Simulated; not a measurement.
# How much do the gradients of CrPb₂O₅ depend on the method?

Cell: a COD entry, ions relaxed with PBE at fixed cell.

```
CELL_PARAMETERS angstrom
7.00050 -2.83750 0.00000
7.00050 2.83750 0.00000
-3.04104 0.00000 6.45669
ATOMIC_POSITIONS crystal
Cr 0.17012 0.17012 0.16121
Cr 0.82988 0.82988 0.83879
Pb 0.48136 0.48136 0.23138
Pb 0.51864 0.51864 0.76862
Pb 0.85547 0.85547 0.38535
Pb 0.14453 0.14453 0.61465
O 0.09193 0.09193 0.90893
O 0.90807 0.90807 0.09107
O 0.29491 0.29491 0.19651
O 0.70509 0.70509 0.80349
O 0.91319 0.38441 0.27438
O 0.61559 0.08681 0.72562
O 0.08681 0.61559 0.72562
O 0.38441 0.91319 0.27438
O 0.25261 0.74739 0.50000
O 0.74739 0.25261 0.50000
```

Atom numbers follow the list; atoms alike are taken as one site, whose name carries the number of the first.

First run. All values are calculated (DFT, PBE, plane waves and PAW, scalar-relativistic, 420 eV cutoff, Γ-centred 4×4×3 k-points, Fermi–Dirac smearing 0.02 eV), not measured.

```tsv
site	atom	V_zz (10²¹ V/m²)	η
Cr	1	-1.13	0.17
Pb3	3	-45.2	0.75
Pb5	5	-39.0	0.72
O7	7	2.72	0.08
O9	9	3.77	0.23
O11	11	2.63	0.33
O15	15	0.97	0.84
```

Second run. The same atoms and settings, except that spin–orbit coupling is included (fully relativistic PAW files).

(1) Given the first result, estimate the second.

Results:

(1) 

```csv
site,atom,V_zz,η,change of V_zz
Cr,1,-1.12,0.14,+0.01
Pb3,3,-45.9,0.73,-0.68
Pb5,5,-39.8,0.70,-0.81
O7,7,2.75,0.05,+0.03
O9,9,3.85,0.22,+0.08
O11,11,2.63,0.34,0.00
O15,15,0.95,0.77,-0.02
```

The largest change of V_zz is on Pb5, from -39.0 to -39.8. In per cent, |V_zz| changes by 0 on Cr, +2 on Pb, -2 to +2 on O (all sites that start above 0.5).

Cost: of two timed runs behind this (inputs of 16 atoms), the shorter took 3.6 min of wall time and the longer 7.2 min, on one thread of Arm Neoverse V1. Launch command: `dft run input.yaml --threads 1 --pin off --max-ram 3072MiB --backend cpu --events-out ev --progress --plain --runs-dir out`. The hosts were shared with other jobs. The program was a development build.
